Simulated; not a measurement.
Hg on a Mg site in MgO, calculated

Computed with a plane-wave PAW code (scalar-relativistic, PAW set soft_2): PBE, no spin polarisation, 420 eV cutoff, k-mesh 2×2×2 shifted by half a step.

The relaxed host crystal (Kohn–Sham gap 4.46 eV):

```cif
data_structure
_symmetry_space_group_name_H-M 'P 1'
_symmetry_Int_Tables_number 1
_cell_length_a 3.0077
_cell_length_b 3.0077
_cell_length_c 3.0077
_cell_angle_alpha 60.000
_cell_angle_beta 60.000
_cell_angle_gamma 60.000
_cell_volume 19.24
loop_
_atom_site_label
_atom_site_type_symbol
_atom_site_fract_x
_atom_site_fract_y
_atom_site_fract_z
_atom_site_occupancy
Mg1 Mg 0.00000 0.00000 0.00000 1
O1 O 0.50000 0.50000 0.50000 1
```

Supercell of 32 atoms, rows of the matrix [[1,1,-3],[1,1,1],[1,-3,1]] times the cell vectors; Hg on a Mg site at (0.000, 0.000, 0.000) in fractions of the cell above. Atoms are relaxed at the host's cell.

**Question.** How does the lattice relax around the defect, and where do the electrons go?

**Answer.** Distances from the Hg atom (Å), by shell of the perfect crystal:

```csv
shell,perfect crystal,"relaxed, charge 0"
6 O,2.13,2.28
```

| charge | gap of the cell on the mesh (eV) | carriers |
| --- | --- | --- |
| 0 | 3.75 | none in the bands |

On this mesh the host's own supercell has a gap of 5.90 eV.

Formation energy of the neutral defect: 6.70 eV, taking atoms from and to the elements' standard states (no corrections for gases), so it belongs to those chemical potentials alone.

Caveats: semilocal functionals make gaps too small, which shifts levels too; small supercell, so energies and levels can be off by tenths of an eV; the atoms kept the symmetry of the start, so a distorted state could lie lower.

Run times: 4 of the runs behind this (inputs of 2 to 32 atoms) took 0.57 to 6.5 s of wall time each, on 8 threads of Arm Neoverse V1. Among them: PBE single point (32 atoms), 1.2 s; PBE cell relaxation (2 atoms), 1.7 s; PBE relaxation (32 atoms), 6.5 s. Launch command: `dft run input.yaml --threads 8 --pin off --max-ram 16384MiB --backend cpu --events-out ev --progress --plain --runs-dir out`. Each time covers all that its run computed. The machines were shared with other jobs. The program was a development build.
